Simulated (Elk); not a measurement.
# MnO2 (P-3m1): Fourier components of the computed spin density

```
CELL_PARAMETERS angstrom
2.85658 0.00000 0.00000
-1.42829 2.47387 0.00000
0.00000 0.00000 4.60137
ATOMIC_POSITIONS crystal
Mn 0.00000 0.00000 0.50000
O 0.66667 0.33333 0.29371
O 0.33333 0.66667 0.70629
```

The geometry is a structure from the Materials Project, held fixed and not relaxed.

Settings: LDA, 10×10×6 k mesh, Fermi–Dirac smearing of 0.03 eV. Elk is version 11.2.3 with local patches, all-electron APW+lo. Site moments are integrated in spheres about the atoms. Seed fields start moments on Mn1↑.

Site moments (μB): Mn1 2.64, O2 0.05, O3 0.05. Cell moment 3.00 μB.

F_M is the Fourier component of the spin density over the cell (no orbital part, no thermal factor), F_c that of the electron density; indices refer to the reciprocal vectors of the cell shown.

```json
{"h k l": "0 0 0", "equivalent reflections": "1", "sin θ/λ (1/Å)": "0.000", "size of F_M (μB/cell)": "3.000", "size of F_c (e/cell)": "41.00"}
{"h k l": "0 0 -1", "equivalent reflections": "2", "sin θ/λ (1/Å)": "0.109", "size of F_M (μB/cell)": "2.506", "size of F_c (e/cell)": "26.20"}
{"h k l": "1 0 0", "equivalent reflections": "6", "sin θ/λ (1/Å)": "0.202", "size of F_M (μB/cell)": "1.923", "size of F_c (e/cell)": "13.04"}
{"h k l": "0 0 2", "equivalent reflections": "2", "sin θ/λ (1/Å)": "0.217", "size of F_M (μB/cell)": "1.700", "size of F_c (e/cell)": "9.04"}
{"h k l": "0 -1 1", "equivalent reflections": "6", "sin θ/λ (1/Å)": "0.229", "size of F_M (μB/cell)": "1.690", "size of F_c (e/cell)": "7.64"}
{"h k l": "0 -1 -1", "equivalent reflections": "6", "sin θ/λ (1/Å)": "0.229", "size of F_M (μB/cell)": "1.807", "size of F_c (e/cell)": "25.28"}
{"h k l": "0 -1 2", "equivalent reflections": "6", "sin θ/λ (1/Å)": "0.297", "size of F_M (μB/cell)": "1.320", "size of F_c (e/cell)": "15.51"}
{"h k l": "0 1 2", "equivalent reflections": "6", "sin θ/λ (1/Å)": "0.297", "size of F_M (μB/cell)": "1.213", "size of F_c (e/cell)": "23.17"}
{"h k l": "0 0 -3", "equivalent reflections": "2", "sin θ/λ (1/Å)": "0.326", "size of F_M (μB/cell)": "1.097", "size of F_c (e/cell)": "9.32"}
{"h k l": "1 -2 0", "equivalent reflections": "6", "sin θ/λ (1/Å)": "0.350", "size of F_M (μB/cell)": "1.075", "size of F_c (e/cell)": "21.27"}
{"h k l": "2 -1 -1", "equivalent reflections": "12", "sin θ/λ (1/Å)": "0.367", "size of F_M (μB/cell)": "0.891", "size of F_c (e/cell)": "15.61"}
{"h k l": "0 1 3", "equivalent reflections": "6", "sin θ/λ (1/Å)": "0.384", "size of F_M (μB/cell)": "0.680", "size of F_c (e/cell)": "11.97"}
{"h k l": "1 -1 -3", "equivalent reflections": "6", "sin θ/λ (1/Å)": "0.384", "size of F_M (μB/cell)": "0.815", "size of F_c (e/cell)": "19.42"}
{"h k l": "0 -2 0", "equivalent reflections": "6", "sin θ/λ (1/Å)": "0.404", "size of F_M (μB/cell)": "0.716", "size of F_c (e/cell)": "9.88"}
{"h k l": "1 -2 2", "equivalent reflections": "12", "sin θ/λ (1/Å)": "0.412", "size of F_M (μB/cell)": "0.605", "size of F_c (e/cell)": "7.74"}
{"h k l": "2 -2 -1", "equivalent reflections": "6", "sin θ/λ (1/Å)": "0.419", "size of F_M (μB/cell)": "0.784", "size of F_c (e/cell)": "16.52"}
{"h k l": "-2 2 -1", "equivalent reflections": "6", "sin θ/λ (1/Å)": "0.419", "size of F_M (μB/cell)": "0.562", "size of F_c (e/cell)": "7.07"}
{"h k l": "0 0 4", "equivalent reflections": "2", "sin θ/λ (1/Å)": "0.435", "size of F_M (μB/cell)": "0.623", "size of F_c (e/cell)": "14.69"}
```

**Question.** One atom carries nearly all of the moment. What form factor |F_M|/|F_M(000)| does (0 0 -1) give?

**Answer.** 0.84 at sin θ/λ = 0.109 1/Å.

Elk makes no search for lower states. These are results for the start and cell typed. The real compound can order otherwise, in a larger cell, or not at all, since semilocal functionals without spin fluctuations often overstate magnetism; near a collapse of the moment, mesh and smearing move it by tens of per cent.

Run time: the Elk run behind this (3 atoms in its input) took 1.7 min of wall time on 2 threads of Arm Neoverse V2. The command was `OMP_NUM_THREADS=2 elk`. The host was shared, so the time is rough.
